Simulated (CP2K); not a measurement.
A run of CP2K 2026.2 is set up as follows.

File c_scf.inp:

```
&GLOBAL
  PROJECT c_scf
  RUN_TYPE ENERGY_FORCE
  PRINT_LEVEL LOW
&END GLOBAL
&FORCE_EVAL
  METHOD QS
  STRESS_TENSOR ANALYTICAL
  &DFT
    BASIS_SET_FILE_NAME BASIS_MOLOPT_UZH
    POTENTIAL_FILE_NAME POTENTIAL_UZH
    &MGRID
      CUTOFF 450
      REL_CUTOFF 60
      NGRIDS 5
    &END MGRID
    &QS
      METHOD GPW
      EPS_DEFAULT 1.0E-10
    &END QS
    &KPOINTS
      SCHEME MONKHORST-PACK 13 13 13
      GAMMA_CENTERED T
      SYMMETRY T
      SYMMETRY_BACKEND SPGLIB
    &END KPOINTS
    &SCF
      SCF_GUESS ATOMIC
      EPS_SCF 1.0E-6
      MAX_SCF 100
      ADDED_MOS 10
      CHOLESKY OFF
      EPS_EIGVAL 1.0E-7
      &DIAGONALIZATION ON
        ALGORITHM STANDARD
      &END DIAGONALIZATION
      &MIXING ON
        METHOD BROYDEN_MIXING
        ALPHA 0.4
        BETA 1.5
        NBUFFER 8
      &END MIXING
      &SMEAR ON
        METHOD GAUSSIAN
        SIGMA [eV] 0.013000000000000001
      &END SMEAR
    &END SCF
    &XC
      &XC_FUNCTIONAL
        &GGA_X_PBE
        &END GGA_X_PBE
        &GGA_C_PBE
        &END GGA_C_PBE
      &END XC_FUNCTIONAL
    &END XC
    &PRINT
      &KPOINTS ON
      &END KPOINTS
      &MULLIKEN ON
      &END MULLIKEN
      &MO ON
        ENERGIES T
        OCCUPATION_NUMBERS T
        &EACH
          QS_SCF 0
        &END EACH
        ADD_LAST NUMERIC
      &END MO
    &END PRINT
  &END DFT
  &SUBSYS
    &CELL
      ABC 2.5220660407 2.5220660408 2.5220660407
      ALPHA_BETA_GAMMA 59.9999999986 59.9999999991 59.9999999994
      PERIODIC XYZ
    &END CELL
    &COORD
      SCALED
      C   0.7500000000 0.7500000000 0.7500000000
      C   0.5000000000 0.5000000000 0.5000000000
    &END COORD
    &KIND C
      BASIS_SET TZVP-MOLOPT-PBE-GTH-q4
      POTENTIAL GTH-PBE-q4
    &END KIND
    &PRINT
      &ATOMIC_COORDINATES ON
      &END ATOMIC_COORDINATES
      &CELL ON
      &END CELL
      &SYMMETRY ON
      &END SYMMETRY
    &END PRINT
  &END SUBSYS
  &PRINT
    &FORCES ON
    &END FORCES
    &STRESS_TENSOR ON
    &END STRESS_TENSOR
  &END PRINT
&END FORCE_EVAL
```

Potentials or basis: POTENTIAL_UZH C GTH-PBE-q4; TZVP-MOLOPT-PBE-GTH basis.

Run with:

```bash
$ OMP_NUM_THREADS=1 cp2k.psmp -i c_scf.inp -o c_scf.out
```

**Question.** Estimate the band gap on the k mesh.

**Answer.** 4.54 eV, indirect (least direct gap 5.69 eV).

**Question.** Predict the pressure.

**Answer.** 3.8 GPa.

Caveat: an odd mesh through Γ misses points on the zone boundary, where band edges often lie; the basis of atomic orbitals isn't converged, which shifts pressures, moduli and gaps.

Cost: the PBE single point behind this (2 atoms in its input) took 56 s of wall time on one thread of Arm Neoverse V2. The host was shared with other jobs, which can slow a run.
